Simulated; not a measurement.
## ScAg2 under changes of volume

One of the cells (18.625 Å³/atom); the others are scaled copies at fixed shape and fractional positions:

```
Ag Sc
1.0
    -1.76913    1.76913    4.46321
     1.76913   -1.76913    4.46321
     1.76913    1.76913   -4.46321
Ag Sc
2 1
Direct
  0.33336 0.33336 0.00000
  0.66664 0.66664 0.00000
  0.00000 0.00000 0.00000
```

The cell comes from a database or a generator and needn't be the stable form of this composition.

```yaml
Program: an electronic-structure code
Functional: PBE
Potentials_or_basis: built-in PAW
Cutoff: "420 eV (not typed: the program's choice for these potentials)"
k_mesh: 11 × 11 × 11
Occupations: fermi-dirac, width 0.05 eV
Spin: no spin polarisation
```

```csv
volume (Å³/atom),energy over the lowest point (meV/atom),pressure (GPa),largest force (eV/Å)
17.508,38.64,9.0,0.011
17.880,?,?,?
18.253,8.98,4.0,0.019
18.625,2.20,1.9,0.024
18.998,0.00,0.1,0.029
19.370,1.87,-1.6,0.034
19.743,7.37,-3.1,0.040
```

Task: What does the run at 17.880 Å³/atom give?

Result: Energy over the lowest point 20.91 meV/atom; pressure 6.4 GPa; largest force 0.015 eV/Å.

Worked out: A Birch-Murnaghan fit of order 3 (a polynomial in V^(-2/3)) to the other rows has its minimum at 19.01 Å³/atom with B0 = V·E''(V) = 89 GPa and B' = 5.0 at fixed shape and positions, which overstates the stiffness. It gives 20.93 meV/atom at 17.880 Å³/atom, against the run's 20.91, and -dE/dV = 6.3 GPa, against 6.4.

Energies are extrapolated to zero smearing.

Cost: 7 timed runs behind this (PBE single point; inputs of 3 atoms) needed 4.1 to 7.7 s of wall time each (median 5.2 s), on 2 threads of Intel Xeon at 2.7 GHz. Launch command: `dft run input.yaml --threads 2 --pin off --max-ram 5120MiB --backend cpu --events-out ev --progress --plain --runs-dir out`. The hosts were shared, so the times are rough. The program was a development build.
